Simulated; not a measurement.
# TiO (P-62m): settings compared, part 2 of 2

Earlier steps stand in the parts before.

## Step 3: Relaxation of cell and atoms, PBE+D3(BJ)

The input, input.yaml:

```yaml
crystal:
  lattice:
    - [4.989087772, 0.0, 0.0]
    - [-2.494543886, 4.3206767523, 0.0]
    - [0.0, 0.0, 2.87331344]
  atoms:
    - { symbol: Ti, position: [0.0, 0.0, 0.0] }
    - { symbol: Ti, position: [0.3333333333, 0.6666666667, 0.5] }
    - { symbol: Ti, position: [0.6666666667, 0.3333333333, 0.5] }
    - { symbol: O, position: [0.0, 0.39444076, 0.0] }
    - { symbol: O, position: [0.39444076, 0.0, 0.0] }
    - { symbol: O, position: [0.60555924, 0.60555924, 0.0] }
hamiltonian:
  xc: pbe
  pseudopotentials: { kind: paw }
  dispersion: d3bj
kpoints:
  mp_grid: { grid: [6, 6, 9] }
scf:
  occupations: { method: fermi_dirac, width: 0.05 }
output:
  forces: true
  stress: true
  eigenvalues: true
  write_density: true
  write_potential: true
  elf: true
  volumetric_format: npy
relax:
  f_tol: 0.01
  max_steps: 40
  cell: { stress_tol: 0.05 }
```

Potentials or basis: built-in PAW.

Command:

```sh
dft run input.yaml --threads 2 --pin off --max-ram 5632MiB --backend cpu --events-out ev --progress --plain --runs-dir out
```

Log:

```text
Warning: RAYON_NUM_THREADS=2 ignored (pool sized by the plan → 2); use --threads N
Engine: dft, aarch64-unknown-linux-gnu
Pseudopotentials: kind: paw
Pseudopotential: Ti, paw, valence charge 12, recommended cutoff 420 eV (normal), Ti.paw
Pseudopotential: O, paw, valence charge 6, recommended cutoff 420 eV (normal), O.paw
Functional definition: PBE
  parameter kappa = 0.804
  parameter beta = 0.06672455060314922
  exchange = pbe_x(kappa = kappa, mu = beta*pi^2/3)
  correlation = pbe_c(beta = beta)
Crystal: 6 atoms, lattice volume = 61.938 Å³
Basis set: ecut = 420 eV, 1251 PW (Γ), exchange–correlation on 72×72×40 points (8 copies of the dense FFT grid, shifted against one another)
Bands: 33, of which v1, the nominal top of the filled ones, is band 27 counted from 1 (26 counted from 0)
Symmetry: 12 space group operations
[... 143 lines left out ...]
  k-point 2: bands = ["-41.9021", "-41.8207", "-41.3378", "-18.3583", "-18.3502", "-18.3502", "-18.1990", "-18.0530", "-18.0530", "-17.7859", "-17.7859", "-17.3658", "-5.3831", "-4.3695", "-4.3695", "7.7384", "8.3085", "8.3085", "8.9527", "9.2374", "9.2374", "10.1093", "10.3131", "10.3131", "14.7278", "15.0475", "15.0475", "16.6005", "17.2477", "17.2477", "17.3386", "17.3386", "17.8667"]
  k-point 34: bands = ["-41.8269", "-41.8269", "-41.3110", "-18.6180", "-18.6180", "-18.3118", "-18.1128", "-18.1128", "-17.9206", "-17.7981", "-17.7981", "-17.5815", "-4.6981", "-4.4874", "-4.4874", "7.8940", "7.8940", "8.2908", "8.2908", "8.4396", "8.8369", "9.3608", "10.5748", "10.5748", "14.8984", "14.8992", "14.8992", "17.5306", "17.5306", "17.7969", "17.8538", "17.8538", "18.0595"]
--- Relaxed structure (5 steps of the walk, 5 accepted, 2 SCFs on fresh bases) ---
  F+E_penalty+E_count = -9211.60894071 eV   max|allowed force component| = 3.957e-4 eV/Å   (the final SCF, on the basis selected at the relaxed cell)
  cell:  # Å, volume = 60.9075 Å³
    - [4.96781990215, 1.2648579645413416e-36, 0.0]
    - [-2.483909951075, 4.302258236687823, 0.0]
    - [0.0, 0.0, 2.849763124699051]
  atoms:
    - { symbol: Ti, position: [6.440889928648846e-22, -5.227779478802517e-22, 0.0] }
    - { symbol: Ti, position: [0.33333333333333337, 0.6666666666666669, 0.49999999999999994] }
    - { symbol: Ti, position: [0.6666666666666667, 0.33333333333333337, 0.49999999999999994] }
    - { symbol: O, position: [0.0, 0.394662884192987, 0.0] }
    - { symbol: O, position: [0.394662884192987, -5.2277794788026285e-22, 0.0] }
    - { symbol: O, position: [0.6053371158070131, 0.6053371158070131, 0.0] }
```

rho_z.tsv:

```text
# z_ang	rho[e/angstrom^3]
# format = dft-planar-average/11
# lattice	4.967819902	0.000000000	0.000000000
# lattice	-2.483909951	4.302258237	0.000000000
# lattice	0.000000000	0.000000000	2.849763125
# sites	6
# site	22	0.000000000	-0.000000000	0.000000000
# site	22	-0.000000000	2.868172158	1.424881562
# site	22	2.483909951	1.434086079	1.424881562
# site	8	-0.980307065	1.697941644	0.000000000
# site	8	1.960614131	-0.000000000	0.000000000
# site	8	1.503602886	2.604316592	0.000000000
0.000000	1.512895e0
0.142488	1.417126e0
0.284976	1.161915e0
0.427464	8.425508e-1
0.569953	5.816101e-1
0.712441	4.617604e-1
[... 12 lines left out ...]
2.564787	1.161915e0
2.707275	1.417126e0
```

v_z.tsv:

```text
# z_ang	v_es[eV]	v_tot[eV]
# format = dft-planar-average/11
# xc	pbe
# density_cutoff_ev	1680
# datasets	Ti=:simpson_from_first_knot:soft	O=:simpson_from_first_knot:soft
# lattice	4.967819902	0.000000000	0.000000000
# lattice	-2.483909951	4.302258237	0.000000000
# lattice	0.000000000	0.000000000	2.849763125
# sites	6
# site	22	0.000000000	-0.000000000	0.000000000
# site	22	-0.000000000	2.868172158	1.424881562
# site	22	2.483909951	1.434086079	1.424881562
# site	8	-0.980307065	1.697941644	0.000000000
# site	8	1.960614131	-0.000000000	0.000000000
# site	8	1.503602886	2.604316592	0.000000000
0.000000	2.455752e0	-1.166985e1
0.142488	2.991872e0	-1.096546e1
0.284976	4.467445e0	-8.978311e0
0.427464	6.376485e0	-6.307834e0
0.569953	8.235619e0	-3.636553e0
0.712441	9.139831e0	-2.133589e0
[... 12 lines left out ...]
2.564787	4.467445e0	-8.978311e0
2.707275	2.991872e0	-1.096546e1
```

Run time: 34 s. Hardware: 2 threads of Arm Neoverse V1, shared host; peak memory 0.36 GiB.

What came out:

| Item | Value |
| --- | --- |
| Free energy | -9211.6089 eV |
| Relaxed volume | 10.15 Å³/atom |
| Relaxed cell | a = 4.968 Å, b = 4.968 Å, c = 2.850 Å, α = 90.00°, β = 90.00°, γ = 120.00° |
| Space group after relaxing (to 0.05 Å) | P-62m (No. 189) |
| Energy gained by relaxing | 2.2 meV/atom |
| Ionic steps | 7 |
| Pressure after relaxing | 0.0 GPa |
| Band gap on the k mesh | none (metal or under the smearing width) |

The path:
| step | energy change (eV) | largest force (eV/Å) | volume (Å³) |
| --- | --- | --- | --- |
| 1 | 0.0000 | 0.0201 | 61.94 |
| 2 | -0.0142 | 0.0094 | 61.21 |
| 3 | -0.0163 | 0.0054 | 60.92 |
| 4 | -0.0163 | 0.0026 | 60.93 |
| 5 | -0.0130 | 0.0025 | 60.93 |
| 6 | -0.0131 | 0.0004 | 60.91 |
| 7 | -0.0130 | 0.0004 | 60.91 |

Final structure:
```
CELL_PARAMETERS angstrom
4.96782 0.00000 0.00000
-2.48391 4.30226 0.00000
0.00000 0.00000 2.84976
ATOMIC_POSITIONS crystal
Ti 0.00000 0.00000 0.00000
Ti 0.33333 0.66667 0.50000
Ti 0.66667 0.33333 0.50000
O 0.00000 0.39466 0.00000
O 0.39466 0.00000 0.00000
O 0.60534 0.60534 0.00000
```

Caveat: the plane-wave basis is chosen anew once the cell has moved, so the energies of steps on either side of that aren't comparable; the pressure holds a Pulay correction of +0.6 GPa for the finite cutoff; semilocal functionals often make such compounds metallic where correlation or magnetic order opens a gap, which also shifts bond lengths; pairwise dispersion overbinds metals, which lowers pressure and volume.

## Step 4: Relaxation of cell and atoms, PBE+D3(BJ)-ATM

input.yaml: that of step 3 with these lines changed.

```diff
@@ -15,3 +15,3 @@
   pseudopotentials: { kind: paw }
-  dispersion: d3bj
+  dispersion: d3bjatm
 kpoints:
@@ -24,6 +24,2 @@
   eigenvalues: true
-  write_density: true
-  write_potential: true
-  elf: true
-  volumetric_format: npy
 relax:
```

Command:

```sh
dft run input.yaml --threads 2 --pin off --max-ram 5632MiB --backend cpu --events-out ev --progress --plain --runs-dir out
```

Wall time 35 s (2 threads of Arm Neoverse V1, shared host); peak memory 0.35 GiB.

It converged, with:

- Free energy: -9211.3877 eV
- Relaxed volume: 10.20 Å³/atom
- Relaxed cell: a = 4.977 Å, b = 4.977 Å, c = 2.854 Å, α = 90.00°, β = 90.00°, γ = 120.00°
- Space group after relaxing (to 0.05 Å): P-62m (No. 189)
- Energy gained by relaxing: 1.1 meV/atom
- Ionic steps: 7
- Pressure after relaxing: 0.0 GPa
- Band gap on the k mesh: none (metal or under the smearing width)

Forces in eV/Å, atoms in the order of the input:
```
Ti   0.000  0.000  0.000
Ti   0.000  0.000  0.000
Ti   0.000  0.000  0.000
O    0.001 -0.002  0.000
O   -0.002  0.000  0.000
O    0.001  0.002  0.000
```

The path:
```csv
step,energy change (eV),largest force (eV/Å),volume (Å³)
1,0.0000,0.0201,61.94
2,-0.0077,0.0096,61.44
3,-0.0090,0.0039,61.23
4,-0.0090,0.0025,61.24
5,-0.0066,0.0024,61.24
6,-0.0067,0.0025,61.22
7,-0.0067,0.0025,61.22
```

Final structure:
```yaml
crystal:
  lattice:
    - [4.97662, 0.00000, 0.00000]
    - [-2.48831, 4.30988, 0.00000]
    - [0.00000, 0.00000, 2.85437]
  atoms:
    - { symbol: Ti, position: [0.00000, 0.00000, 0.00000] }
    - { symbol: Ti, position: [0.33333, 0.66667, 0.50000] }
    - { symbol: Ti, position: [0.66667, 0.33333, 0.50000] }
    - { symbol: O, position: [0.00000, 0.39447, 0.00000] }
    - { symbol: O, position: [0.39447, 0.00000, 0.00000] }
    - { symbol: O, position: [0.60553, 0.60553, 0.00000] }
```

Levels at points of the mesh, in eV from the Fermi level:
| k point | band 24 | band 25 | band 26 | band 27 | band 28 | band 29 | band 30 | band 31 |
| --- | --- | --- | --- | --- | --- | --- | --- | --- |
| (0.00, 0.00, 0.00) | -5.55 | -3.45 | -0.87 | -0.84 | -0.84 | 0.35 | 0.35 | 0.81 |
| (0.00, -0.50, 0.00) | -5.31 | -2.53 | -2.10 | -1.80 | 0.38 | 0.94 | 1.11 | 1.36 |

Caveat: the plane-wave basis is chosen anew once the cell has moved, so the energies of steps on either side of that aren't comparable; the pressure holds a Pulay correction of +0.6 GPa for the finite cutoff; semilocal functionals often make such compounds metallic where correlation or magnetic order opens a gap, which also shifts bond lengths; pairwise dispersion overbinds metals, which lowers pressure and volume.

## Step 5: Relaxation of cell and atoms, PBE+D4

input.yaml: that of step 4 with these lines changed.

```diff
@@ -15,3 +15,3 @@
   pseudopotentials: { kind: paw }
-  dispersion: d3bjatm
+  dispersion: d4
 kpoints:
@@ -24,2 +24,6 @@
   eigenvalues: true
+  write_density: true
+  write_potential: true
+  elf: true
+  volumetric_format: npy
 relax:
```

Command:

```sh
dft run input.yaml --threads 2 --pin off --max-ram 5632MiB --backend cpu --events-out ev --progress --plain --runs-dir out
```

Run time: 37 s. Hardware: 2 threads of Arm Neoverse V1, shared host; peak memory 0.36 GiB.

The run converged. Its results:

* Free energy: -9210.6918 eV
* Relaxed volume: 10.25 Å³/atom
* Relaxed cell: a = 4.986 Å, b = 4.986 Å, c = 2.856 Å, α = 90.00°, β = 90.00°, γ = 120.00°
* Space group after relaxing (to 0.05 Å): P-62m (No. 189)
* Energy gained by relaxing: 0.6 meV/atom
* Ionic steps: 7
* Pressure after relaxing: 0.0 GPa
* Band gap on the k mesh: none (metal or under the smearing width)

Step by step:
| step | energy change (eV) | largest force (eV/Å) | volume (Å³) |
| --- | --- | --- | --- |
| 1 | 0.0000 | 0.0410 | 61.94 |
| 2 | -0.0045 | 0.0066 | 61.64 |
| 3 | -0.0054 | 0.0033 | 61.47 |
| 4 | -0.0054 | 0.0018 | 61.48 |
| 5 | -0.0038 | 0.0017 | 61.48 |
| 6 | -0.0038 | 0.0012 | 61.47 |
| 7 | -0.0038 | 0.0012 | 61.47 |

Final structure:
```
Ti O
1.0
     4.98573    0.00000    0.00000
    -2.49287    4.31777    0.00000
     0.00000    0.00000    2.85553
Ti O
3 3
Direct
  0.00000 0.00000 0.00000
  0.33333 0.66667 0.50000
  0.66667 0.33333 0.50000
  0.00000 0.39391 0.00000
  0.39391 0.00000 0.00000
  0.60609 0.60609 0.00000
```

Levels at points of the mesh, in eV from the Fermi level:
| k point | band 23 | band 24 | band 25 | band 26 | band 27 | band 28 | band 29 | band 30 | band 31 | band 32 |
| --- | --- | --- | --- | --- | --- | --- | --- | --- | --- | --- |
| (0.00, 0.00, 0.00) | -5.92 | -5.53 | -3.43 | -0.87 | -0.83 | -0.83 | 0.36 | 0.36 | 0.81 | 0.81 |
| (0.00, -0.50, 0.00) | -6.05 | -5.30 | -2.52 | -2.09 | -1.79 | 0.39 | 0.95 | 1.11 | 1.35 | 1.41 |

Caveat: the plane-wave basis is chosen anew once the cell has moved, so the energies of steps on either side of that aren't comparable; the pressure holds a Pulay correction of +0.6 GPa for the finite cutoff; semilocal functionals often make such compounds metallic where correlation or magnetic order opens a gap, which also shifts bond lengths; pairwise dispersion overbinds metals, which lowers pressure and volume.

## Step 6: The runs side by side

```tsv
level	gap on the mesh (eV)	pressure (GPa)	relaxed volume (Å³/atom)
PBE	none	0.0	10.44
PBE+D3(BJ)	none	0.0	10.15
PBE+D3(BJ)-ATM	none	0.0	10.20
PBE+D4	none	0.0	10.25
```

Alike in all rows: task relaxation of cell and atoms; potentials or basis built-in PAW; no spin polarisation; cell relaxed; k mesh 6 × 6 × 9; cutoff (eV) 420; smearing fermi-dirac 0.05 eV.

Caveats: the plane-wave basis is chosen anew once the cell has moved, so the energies of steps on either side of that aren't comparable; semilocal functionals often make such compounds metallic where correlation or magnetic order opens a gap, which also shifts bond lengths; pairwise dispersion overbinds metals, which lowers pressure and volume (some runs).

Total energies depend on the potentials used, so only differences within one code and one set of settings carry meaning.
